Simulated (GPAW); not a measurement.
# RbBr: equation of state with r2SCAN

RbBr:

```
CELL_PARAMETERS angstrom
0.00000 3.42700 3.42700
3.42700 0.00000 3.42700
3.42700 3.42700 0.00000
ATOMIC_POSITIONS crystal
Rb 0.00000 0.00000 0.00000
Br 0.50000 0.50000 0.50000
```

- Program: GPAW 26.7.0
- Task: equation of state
- Functional: r2SCAN
- Potentials or basis: GPAW PAW data sets (gpaw-data 1.2.1)
- Cutoff: 600 eV
- Basis: pw
- k mesh: 7 × 7 × 7
- Occupations: fermi-dirac, width 0.05 eV
- Spin: no spin polarisation

The equilibrium volume is 41.56 Å³/atom (rough: see the caveat) and the bulk modulus is 14.1 GPa (rough).

Energy against volume, from the lowest point:
```csv
volume (Å³/atom),energy (meV/atom)
37.833,17.60
38.638,10.35
39.443,5.16
40.248,1.85
41.053,0.19
41.858,0.00
42.663,1.12
```

Run time: 10 min on 1 thread of Arm Neoverse V1 (shared host), peak memory 0.76 GiB.

Caveat: the PAW data sets were made with another functional, which shifts forces and pressure a little.
